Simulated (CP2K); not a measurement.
AlAs:

```
CELL_PARAMETERS angstrom
3.74548 0.00000 0.00000
1.87274 3.24368 0.00000
1.87274 1.08123 3.05817
ATOMIC_POSITIONS crystal
As 0.00000 0.00000 0.00000
Al 0.50000 0.50000 0.50000
```

Measurements of this composition are mostly on another form, of space group No. 216.

Base run:

* Program: CP2K 2026.2
* Functional: PBEsol
* Dispersion: D4
* Potentials or basis: POTENTIAL_UZH As GTH-PBE-q5, Al GTH-PBE-q3; TZVP-MOLOPT-PBE-GTH basis
* Density cutoff: 6123 eV
* k mesh: 9 × 9 × 9
* Occupations: fermi-dirac, width 0.05 eV
* Spin: no spin polarisation

Its results: band gap on the k mesh none (metal or under the smearing width); pressure -2.1 GPa.

Problem. The run is repeated on the same cell with these changes: dispersion from D4 to D3(BJ)+ATM. What comes out?

Solution. Band gap on the k mesh none (metal or under the smearing width); pressure -3.0 GPa.

Caveats: the potentials were made for another functional, which shifts forces and pressure; the basis of atomic orbitals isn't converged, which shifts pressures, moduli and gaps; pairwise dispersion overbinds metals, which lowers pressure and volume.

Of two timed runs behind this (inputs of 2 atoms), the shorter needed 22 s of wall time and the longer 34 s, on one thread of Arm Neoverse V2. For example: PBEsol+D4 single point, 22 s. Launch command: `OMP_NUM_THREADS=1 cp2k.psmp -i alas_scf.inp -o alas_scf.out`. The hosts were shared with other jobs, which can slow a run.
